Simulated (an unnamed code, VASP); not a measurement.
## Two plane-wave programs on Mg3Si

```
Si Mg
1.0
     3.12725    0.00000    0.00000
     0.00000    4.93519    0.00000
     0.00000    0.00000    5.19634
Si Mg
1 3
Direct
  0.50000 0.00000 0.16437
  0.50000 0.50000 0.84138
  0.00000 0.50000 0.32648
  0.00000 0.00000 0.66778
```

The cell comes from a database or a generator and needn't be the stable form of this composition.

Alike in both runs: task single point; functional PBEsol; k mesh 9 × 6 × 5; occupations fermi-dirac, width 0.05 eV; no spin polarisation.

|  | VASP | unnamed code |
| --- | --- | --- |
| version | VASP 6.6.1 | unnamed code |
| potentials or method | VASP PAW PBE potentials, release 64 (Si, Mg) | unnamed-code PAW |
| plane-wave cutoff (eV) | 520 | 420 |
| valence electrons in the cell | 10 | 34 |

|  | VASP | unnamed code | unnamed code less VASP |
| --- | --- | --- | --- |
| gap on the k mesh at the Fermi level (eV) | none | none | - |
| pressure (GPa) | -1.2 | -1.2 | +0.04 |
| largest component of the traceless stress (GPa) | 0.57 | 0.56 | -0.006 |
| rms of the force components (eV/Å) | 0.012 | 0.012 | +0.0003 |

Atom by atom the forces differ by 0.000 eV/Å (rms over components). A gap of «none» marks a metal or a gap that the smearing closes. With one functional, cell and mesh, what is left measures potentials, basis and numerics. The two sets of potentials don't hold the same shells in valence.

Caveats: the PAW data sets were made with another functional, which shifts forces and pressure a little (VASP); the PAW data sets come from PBE, with cores solved anew for the run's functional, which leaves a small shift of forces and pressure (unnamed code).

How long it took:

- unnamed code: 6.4 s of wall time on 1 thread of an Intel Xeon at 2.3 GHz, started by `dft run input.yaml --threads 1 --pin off --max-ram 3584MiB --backend cpu --events-out ev --progress --plain --runs-dir out`.

Each time is that of a single run on a shared host, so it is rough. A run may also have computed things that aren't shown. The unnamed code was a development build.
